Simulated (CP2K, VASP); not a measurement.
Given: the input of a run of CP2K 2026.2 on Ti3InC. The cell comes from a database or a generator and needn't be the stable form of this composition.

Contents of ti3inc_scf.inp:

```
&GLOBAL
  PROJECT ti3inc_scf
  RUN_TYPE ENERGY_FORCE
  PRINT_LEVEL LOW
&END GLOBAL
&FORCE_EVAL
  METHOD QS
  STRESS_TENSOR ANALYTICAL
  &DFT
    BASIS_SET_FILE_NAME BASIS_MOLOPT_UZH
    POTENTIAL_FILE_NAME GTH_POTENTIALS
    &MGRID
      CUTOFF 450
      REL_CUTOFF 60
      NGRIDS 4
    &END MGRID
    &QS
      METHOD GPW
      EPS_DEFAULT 1.0E-10
    &END QS
    &KPOINTS
      SCHEME MONKHORST-PACK 6 6 6
      GAMMA_CENTERED T
      SYMMETRY T
      SYMMETRY_BACKEND SPGLIB
    &END KPOINTS
    &SCF
      SCF_GUESS ATOMIC
      EPS_SCF 1.0E-6
      MAX_SCF 100
      ADDED_MOS 25
      CHOLESKY OFF
      EPS_EIGVAL 1.0E-7
      &DIAGONALIZATION ON
        ALGORITHM STANDARD
      &END DIAGONALIZATION
      &MIXING ON
        METHOD BROYDEN_MIXING
        ALPHA 0.4
        BETA 1.5
        NBUFFER 8
      &END MIXING
      &SMEAR ON
        METHOD GAUSSIAN
        SIGMA [eV] 0.1
      &END SMEAR
    &END SCF
    &XC
      &XC_FUNCTIONAL
        &LDA_X
        &END LDA_X
        &LDA_C_PW
        &END LDA_C_PW
      &END XC_FUNCTIONAL
    &END XC
    &PRINT
      &KPOINTS ON
      &END KPOINTS
      &MULLIKEN ON
      &END MULLIKEN
      &MO ON
        ENERGIES T
        OCCUPATION_NUMBERS T
        &EACH
          QS_SCF 0
        &END EACH
        ADD_LAST NUMERIC
      &END MO
    &END PRINT
  &END DFT
  &SUBSYS
    &CELL
      A 4.2355610800 0.0000000000 0.0000000000
      B 0.0000000000 4.2355610800 0.0000000000
      C 0.0000000000 0.0000000000 4.2355610800
      PERIODIC XYZ
    &END CELL
    &COORD
      SCALED
      In  0.0000000000 0.0000000000 0.0000000000
      Ti  0.0000000000 0.5000000000 0.5000000000
      Ti  0.5000000000 0.0000000000 0.5000000000
      Ti  0.5000000000 0.5000000000 0.0000000000
      C   0.5000000000 0.5000000000 0.5000000000
    &END COORD
    &KIND In
      BASIS_SET TZVP-MOLOPT-PBE-GTH-q13
      POTENTIAL GTH-PADE-q13
    &END KIND
    &KIND Ti
      BASIS_SET TZVP-MOLOPT-PBE-GTH-q12
      POTENTIAL GTH-PADE-q12
    &END KIND
    &KIND C
      BASIS_SET TZVP-MOLOPT-PBE-GTH-q4
      POTENTIAL GTH-PADE-q4
    &END KIND
    &PRINT
      &ATOMIC_COORDINATES ON
      &END ATOMIC_COORDINATES
      &CELL ON
      &END CELL
      &SYMMETRY ON
      &END SYMMETRY
    &END PRINT
  &END SUBSYS
  &PRINT
    &FORCES ON
    &END FORCES
    &STRESS_TENSOR ON
    &END STRESS_TENSOR
  &END PRINT
&END FORCE_EVAL
```

Potentials or basis: GTH_POTENTIALS In GTH-PADE-q13, Ti GTH-PADE-q12, C GTH-PADE-q4; TZVP-MOLOPT-PBE-GTH basis.

Command:

```sh
$ OMP_NUM_THREADS=1 cp2k.psmp -i ti3inc_scf.inp -o ti3inc_scf.out
```

Question: Set up the same calculation for VASP 6.6.1. Potentials or basis there: LDA PAW files C, In, Ti, 500 eV.

Answer: As run (cutoffs and basis follow the program's own potentials, and thresholds, step limits or extra output files can differ):

File INCAR:

```
SYSTEM = Ti3InC
ALGO = Fast
EDIFF = 1E-6
ENCUT = 500
ISIF = 2
ISMEAR = 0
LASPH = .TRUE.
LCHARG = .FALSE.
LREAL = .FALSE.
LWAVE = .FALSE.
NBANDS = 18
NELM = 60
PREC = Accurate
SIGMA = 0.1
```

File KPOINTS:

```
k-points
0
G
  6 6 6
  0 0 0
```

The input POSCAR:

```
Ti3InC
1.0
    4.2355610800      0.0000000000      0.0000000000
    0.0000000000      4.2355610800      0.0000000000
    0.0000000000      0.0000000000      4.2355610800
In Ti C
1 3 1
Direct
    0.0000000000      0.0000000000      0.0000000000
    0.0000000000      0.5000000000      0.5000000000
    0.5000000000      0.0000000000      0.5000000000
    0.5000000000      0.5000000000      0.0000000000
    0.5000000000      0.5000000000      0.5000000000
```

Potentials or basis: VASP PAW LDA potentials, release 64 (In, Ti, C).

Launch:

```console
$ cat potpaw_LDA.64/In/POTCAR potpaw_LDA.64/Ti/POTCAR potpaw_LDA.64/C/POTCAR > POTCAR
$ mpirun -np 1 vasp_std > vasp.out
```

Both were run:

|  | CP2K | VASP |
| --- | --- | --- |
| Pressure | -7.7 GPa | -7.6 GPa |

The potentials hold 53 and 19 valence electrons a cell.

The two programs' LDA may be different fits to the electron gas.

Pressure is positive in compression.

Wall times: LDA single point in CP2K, 5.1 min on one thread of Intel Xeon at 2.5 GHz (Skylake/Cascade Lake). The times give a sense of scale, and aren't a controlled comparison. The hosts were shared with other jobs, which can slow a run.
